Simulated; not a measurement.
## AgF: strain energy, fitted

AgF, Fm-3m, a = 4.960 Å. The program: PBE+D3(BJ), PAW, 420 eV, Γ-centred 12×12×8 mesh on 4 atoms, Gaussian smearing 0.10 eV; no spin polarisation. Series: strain along c alone, the other axes held, atoms fixed by symmetry; x is the strain in per cent. The axes a, b, c are those of the computed cell (3.507, 3.507, 4.960 Å), along [1 1 0], [-1 1 0], [0 0 1] of the cell named above. y is the free energy over the unstrained cell, V0 = 15.250 Å³/atom.

```tsv
x (%)	y (meV/atom)
-3.0	?
-2.0	1.61
-1.0	0.37
0.0	0.00
1.0	0.37
2.0	1.40
3.0	3.06
```

Question: Fit y = c2 x² + c3 x³ to the other rows, turn c2 into a modulus, and predict the missing energy.

Answer: Least squares on the rows shown. y = 0.3766 x² − 0.01232 x³. In eV per unit strain² c2 is 3.766; this is C33 with relaxed ions (E = ½ C33 V0 ε²): 2 × 3.766 × 160.2 / (15.250) = 79 GPa. At x = -3.0 the fit asked for gives 3.72 meV/atom. The run gave 3.88 meV/atom, so the fit is 0.16 meV/atom too low, 4.1 % of the span of the series, against an rms of 0.010 meV/atom on the fitted rows. The row lies outside the fitted range. With a term in x⁴ added, a fit to the same known rows predicts 3.76 meV/atom, which recovers part of the miss; the known rows don't hold the rest.

Timing: 7 of the runs behind this (PBE+D3(BJ) single point; inputs of 4 atoms) took 6.5 to 8.9 s of wall time each (median 6.8 s), on one thread (processor not recorded). The program was a development build.
